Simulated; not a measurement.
## C: do energies and stresses tell the same story?

All numbers below come from DFT PBE, scalar-relativistic, plane waves, PAW.

Settings: cutoff 420 eV, Γ-centred mesh 12×12×8 on the computed 10-atom cell, Gaussian smearing of 0.10 eV; no spin polarisation.

Relaxed cell: P6/mmm, a = 4.837 Å, b = 4.837 Å, c = 4.172 Å, α = 90.00°, β = 90.00°, γ = 120.00°, 10 atoms in the primitive cell. This form isn't the element's structure at ambient conditions.

Energies at zero smearing and pressures from the stress tensor, at volumes with shape and atoms relaxed:
```
V (Å³/atom) E − E(first) (meV/atom) P (GPa)
      7.440                     0.00    38.59
      7.694                   -51.55    26.79
      7.948                   -85.70    16.59
      8.201                  -104.86     7.76
      8.455                  -110.96     0.01
      8.709                  -105.53    -6.79
      8.962                   -90.03   -12.74
      9.300                   -55.85   -19.49
```

**Question.** Check P = −dE/dV between neighbouring volumes, and get the bulk modulus from the pressures alone.

**Answer.** With 1 eV/Å³ = 160.2 GPa:
| middle V (Å³/atom) | −ΔE/ΔV (GPa) | mean P (GPa) |
| --- | --- | --- |
| 7.567 | 32.564 | 32.688 |
| 7.821 | 21.568 | 21.688 |
| 8.074 | 12.104 | 12.174 |
| 8.328 | 3.853 | 3.885 |
| 8.582 | -3.432 | -3.393 |
| 8.835 | -9.786 | -9.767 |
| 9.131 | -16.197 | -16.116 |

The two differ by 0.12 GPa at most. The mean of two end pressures misses the average over a step by about ΔV² P″/12, up to 0.15 GPa here; with that taken off 0.06 GPa remains. The stress is the derivative of the free energy, not of the energy at zero smearing, and with free energies 0.02 GPa remains. Around V = 8.455 Å³/atom, the two neighbours give B = −V ΔP/ΔV = 8.455 × 14.56 / 0.507 = 242.6 GPa, against B0 = 241.4 GPa from the Birch–Murnaghan fit of the energies.

Energies and stresses do tell the same story. The small remainder left once free energies are used suggests that Pulay stress, from a plane-wave basis that changes with volume, hardly matters here. That the smearing term shows up in the pressure at all points to partly filled states near the Fermi level, so this carbon is probably metallic or has at most a very small gap.

The pressure falls ever more slowly as the cell expands, the usual anharmonic softening: overlap and bond strength weaken with stretching, while compression meets steeply rising repulsion. A bulk modulus of 242.6 GPa is well below that of diamond, as expected for a less dense network with fewer strong bonds per volume, yet far above that of graphite, whose layers are easily pressed together. This suggests covalent links in all three directions.

Resistance to compression doesn't establish stability against shear or phonon distortions, nor does it place this form energetically relative to graphite or diamond.

Wall times with 10 atoms in the input, where recorded: PBE cell relaxation, 21 s on 2 threads of Intel Xeon Platinum 8259CL (Skylake/Cascade Lake); PBE fixed-volume relaxation (7 runs), 38 to 62 s each on 2 threads of Intel Xeon at 2.7 GHz; PBE single point, 95 s on 2 threads of Intel Xeon at 2.7 GHz. Launch command: `dft run input.yaml --threads 2 --pin off --max-ram 5120MiB --backend cpu --events-out ev --progress --plain --runs-dir out`. The times give a sense of scale, and aren't a controlled comparison. The hosts were shared with other jobs. The program was a development build.
